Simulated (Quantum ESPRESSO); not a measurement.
Here is a Quantum ESPRESSO 7.5 calculation.

The input pw.in:

```
&CONTROL
  calculation = 'scf'
  prefix = 'pwscf'
  outdir = './tmp'
  pseudo_dir = './pseudo'
  tprnfor = .true.
  tstress = .true.
  disk_io = 'nowf'
/
&SYSTEM
  ibrav = 0
  nat = 2
  ntyp = 2
  ecutwfc = 60
  ecutrho = 440
  nbnd = 22
  occupations = 'smearing'
  smearing = 'fd'
  degauss = 0.00367493
/
&ELECTRONS
  conv_thr = 4d-10
  electron_maxstep = 120
  mixing_beta = 0.5
/
ATOMIC_SPECIES
Ru   101.0700 Ru_ONCV_PBE-1.0.oncvpsp.upf
Nb    92.9064 Nb.pbe-spn-kjpaw_psl.0.3.0.UPF
CELL_PARAMETERS angstrom
   3.0000000000    0.0000000000    0.0000000000
   0.0000000000    3.0000000000    0.0000000000
   0.0000000000    0.0000000000    3.3800000000
ATOMIC_POSITIONS crystal
Ru     0.5000000000    0.5000000000    0.5000000000
Nb     0.0000000000    0.0000000000    0.0000000000
K_POINTS automatic
9 9 8 0 0 0
```

Potentials or basis: SSSP 1.3 efficiency PBE.

Run with:

```bash
$ OMP_NUM_THREADS=1 pw.x -in pw.in > pw.out
```

**Question.** What does it give for the band gap on the k mesh?

**Answer.** None (metal or under the smearing width).

**Question.** Predict the pressure.

**Answer.** 12.8 GPa.

Stress tensor (GPa, compression positive):
```
13.51  0.00  0.00
 0.00 13.51  0.00
 0.00  0.00 11.45
```

Cost: the PBE single point behind this (2 atoms in its input) took 46 s on one thread of Arm Neoverse V1. The host was shared with other jobs, which can slow a run.
